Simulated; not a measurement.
Input and command of a calculation (plane waves; scalar-relativistic PAW potentials unless the input names others):

```yaml
crystal:
  lattice:
    - [1.5622954989, -2.7059751806, -4.9040679997]
    - [1.5622954989, -2.7059751806, 4.9040679997]
    - [-6.2491819957, 1.0e-10, 0.0]
  atoms:
    - { symbol: Li, position: [0.4630462354, 0.8628487257, 0.3258949611] }
    - { symbol: Li, position: [0.9781136886, 0.3619738167, 0.8350116326] }
    - { symbol: Li, position: [0.4730378159, 0.856897944, 0.8350116326] }
    - { symbol: Li, position: [0.9001298552, 0.7744879925, 0.1715236967] }
    - { symbol: Li, position: [0.3970357042, 0.2713938416, 0.1715236967] }
    - { symbol: Li, position: [0.8947863387, 0.7678480086, 0.6626343473] }
    - { symbol: Li, position: [0.3900523934, 0.27510793, 0.6651603235] }
    - { symbol: F, position: [0.6652989173, 0.6689395235, 0.3342384409] }
    - { symbol: F, position: [0.1950795177, 0.1428353148, 0.3379148326] }
    - { symbol: F, position: [0.667294008, 0.6632271625, 0.831806112] }
    - { symbol: F, position: [0.1685789495, 0.164512104, 0.831806112] }
    - { symbol: F, position: [0.0876283301, 0.5889990915, 0.1513984003] }
    - { symbol: F, position: [0.5623993088, 0.0637700702, 0.1513984003] }
    - { symbol: F, position: [0.0930297457, 0.5979647198, 0.6909944655] }
    - { symbol: F, position: [0.5882788685, 0.0820707444, 0.6703496128] }
total_charge: -1
basis:
  ecutwfc: 420
kpoints:
  mp_grid: { grid: [4, 4, 4] }
hamiltonian:
  xc: pbe
scf:
  occupations: { method: fermi_dirac, width: 0.3 }
  n_extra_bands: 0
  max_iter: 100
output:
  forces: true
  eigenvalues: true
  stress: true
```

```bash
dft run input.yaml --threads 4 --pin off --max-ram 9216MiB --backend cpu --events-out ev --progress --plain --runs-dir out
```

Question: Will this input run?

Answer: The program refuses it, because of too few bands (scf.n_extra_bands: not typed → 0). Also changed, but not at fault: scf.occupations: {"method": "gaussian", "width": 0.05} → {"method": "fermi_dirac", "width": 0.3}. With the sound run's settings it is accepted.

Abridged log:
```
Error: inconsistent input (scf.n_extra_bands, scf.occupations.method): n_bands = 39 leaves no empty band above the 39 bands per channel that the deck's 78 electrons occupy, and the occupations search for the Fermi level (a smearing at a finite width, or tetrahedra): a level found among occupied bands alone can fill a metal as an insulator; raise scf.n_extra_bands until at least 40 bands are solved (omitted, it auto-derives to 58) (see scf.n_extra_bands in the input reference)
```